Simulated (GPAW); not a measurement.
Runs of GPAW 26.7.0 on Cu. The structure is cubic, space group Fm-3m (No. 225). The conventional cell has a = 3.615 Å, b = 3.615 Å, c = 3.615 Å, α = 90.00°, β = 90.00°, γ = 90.00°. Around Cu (site symmetry m-3m) lie 12 Cu at 2.56 Å. 

```tsv
task	level	potentials or basis	cell	cutoff (eV)	eigensolver	band path	band points	optimizer	fmax	grid spacing	gap on the mesh (eV)	pressure (GPa)	V0 of scaled cells (Å³/atom)	relaxed volume (Å³/atom)	B0 (GPa)
band structure	BLYP	PAW data sets generated in the run's folder for this functional, pw	as given	600	davidson	GXWKGLUWLK,UX	100	-	-	-	-	10.1	-	-	-
equation of state	PBE	GPAW PAW data sets (gpaw-data 1.2.1), lcao:dzp	as given	-	-	-	-	-	-	0.18 Å	-	-	(b)	-	(a)
relaxation of cell and atoms	PBEsol+D3(BJ)	PAW data sets generated in the run's folder for this functional, pw	relaxed	600	-	-	-	BFGS	0.02 eV/Å	-	none	-0.1	-	10.94	-
relaxation of cell and atoms	PBEsol	PAW data sets generated in the run's folder for this functional, pw	relaxed to 2 GPa	600	-	-	-	BFGS	0.02 eV/Å	-	none	2.3	-	-	-
relaxation of cell and atoms	PBEsol+D3(BJ)+ATM	PAW data sets generated in the run's folder for this functional, pw	relaxed	600	-	-	-	BFGS	0.02 eV/Å	-	none	0.0	-	11.08	-
equation of state	revPBE+D3	the program's PAW data sets (release 1.2.1) made for this functional, pw	as given	600	-	-	-	-	-	-	-	-	11.16	-	166
relaxation of cell and atoms	PBEsol	PAW data sets generated in the run's folder for this functional, pw	relaxed to 10 GPa	600	-	-	-	BFGS	0.02 eV/Å	-	none	9.9	-	-	-
relaxation of cell and atoms	PBEsol	PAW data sets generated in the run's folder for this functional, pw	relaxed to 30 GPa	600	-	-	-	BFGS	0.02 eV/Å	-	none	29.8	-	-	-
relaxation of cell and atoms	PBEsol	PAW data sets generated in the run's folder for this functional, pw	relaxed to 5 GPa	600	-	-	-	BFGS	0.02 eV/Å	-	none	5.0	-	-	-
```

Alike in all rows: no spin polarisation; k mesh 13 × 13 × 13; smearing fermi-dirac 0.05 eV.

Problem. Fill in the values left out.

Solution. (a) 137; (b) 12.06.

Caveats: with this Cu data set, volumes or pressures lay over 1.5 % or 2 GPa off other programs in two to four cells of ten; the real-space grid changes only in steps as the cell moves (some runs); pairwise dispersion overbinds metals, which lowers pressure and volume (some runs); the real-space grid adds noise to forces (some runs); the basis of atomic orbitals isn't converged, which shifts pressures, moduli and gaps (some runs).

A gap of «none» marks a metal or a gap under the smearing width.

Run times: 9 timed runs behind this needed 13 s to 6.1 min of wall time each (median 40 s), on one thread of various AMD EPYC, Arm Neoverse and Intel Xeon processors. Of these: BLYP band structure, 13 s; revPBE+D3 equation of state, 29 s; PBEsol cell relaxation (4 runs), 32 to 41 s each; PBEsol+D3(BJ) cell relaxation, 41 s; PBE equation of state, 6.1 min. The times give a sense of scale, and aren't a controlled comparison. The hosts were shared with other jobs, which can slow a run.
